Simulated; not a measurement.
Sensitivity of the gradients in Li₂CO₃ to the input

Cell: a COD entry, atoms as given.

```cif
data_Li2CO3
_symmetry_space_group_name_H-M 'C2/c'
_symmetry_Int_Tables_number 15
_cell_length_a 8.3593
_cell_length_b 4.9725
_cell_length_c 6.1975
_cell_angle_alpha 90.000
_cell_angle_beta 114.830
_cell_angle_gamma 90.000
loop_
_atom_site_label
_atom_site_type_symbol
_atom_site_symmetry_multiplicity
_atom_site_Wyckoff_symbol
_atom_site_fract_x
_atom_site_fract_y
_atom_site_fract_z
Li Li 8 f 0.6965 0.9484 0.8344
C C 4 e 0.5000 0.5657 0.2500
O7 O 4 e 0.5000 0.8213 0.2500
O9 O 8 f 0.1459 0.9365 0.3127
```

One atom of each set is listed; the run and its k-mesh use a cell of 12 atoms with edges of 4.86, 4.86, 6.20 Å.

Reference run. Computed with an electronic-structure code: DFT, PBE, plane waves and PAW, scalar-relativistic, 420 eV cutoff, Γ-centred 5×5×4 k-points, Fermi–Dirac smearing 0.02 eV.

Task: The input is changed as follows: `scf.occupations.width`: 0.02 → not typed; `scf.occupations.method`: fermi_dirac → tetrahedron_uncorrected. What happens to V_zz (10²¹ V/m²) and η?

Result: 

```
site  V_zz reference  η reference  V_zz changed  η changed
  Li           0.089         0.90         0.089       0.90
   C            2.69         0.12          2.69       0.12
  O7          -11.79         0.96        -11.79       0.96
  O9           12.08         0.93         12.08       0.93
```

All printed values agree. The gap of 5.2 eV is far wider than the smearing, so the levels stay full or empty whatever the smearing's form; with a small gap this would fail. SCF iterations: 7 and 7. New warnings: band table not solved further.

On the reference run: At this cell the principal stresses reach 6 GPa in size with PBE, which can matter for small gradients. The largest force is 1.0 eV/Å, so the atoms aren't at the calculated equilibrium and relaxing them would move these values. With these PAW files V_zz is typically within 2 to 3 % of all-electron values, but misses above 10 % occur on Li.

Timing: of two timed runs behind this (inputs of 12 atoms), the shorter took 6 s of wall time and the longer 7.3 s, on one thread of Intel Xeon 6975P-C (Granite Rapids). Launch command: `dft run input.yaml --threads 1 --pin off --max-ram 2560MiB --backend cpu --events-out ev --progress --plain --runs-dir out`. The hosts were shared, and the program was a development build.
